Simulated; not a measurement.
Relativity in YbSe

```xyz
2
Lattice="0.0000 2.9335 2.9335 2.9335 0.0000 2.9335 2.9335 2.9335 0.0000" Properties=species:S:1:pos:R:3 pbc="T T T"
Yb    0.0000    0.0000    0.0000
Se    2.9335    2.9335    2.9335
```

Atom numbers follow the list: Yb1, Se2.

The cell is COD entry 1010894, as deposited and not checked against the literature; nothing was relaxed. It is an old determination, and later ones may differ.

Where the f shell is localised, expect the real compound to differ from this run without U.

One fixed cell is solved with PBE by full-potential LAPW under different relativistic treatments. Pressure is positive in compression.

Sampling and basis: a Γ-centred 11×11×11 k mesh, Fermi–Dirac smearing of 0.08 eV, basis error target 0.25 meV/atom, no spin polarisation.

| setting | P (GPa) | gap on the k mesh (eV) |
| --- | --- | --- |
| scalar-relativistic | -0.29 | none |
| non-relativistic | 7.85 | 1.16 |
| with spin–orbit coupling | -1.11 | none |
| scalar-relativistic, inner shells corrected to Dirac | -0.27 | none |

Cost: 4 timed runs behind this (inputs of 2 atoms) took 24 s to 8.6 min of wall time each, on one thread of Intel Xeon Platinum 8259CL (Skylake/Cascade Lake), where recorded. Some hosts were shared, so the times are rough. The program was a development build.
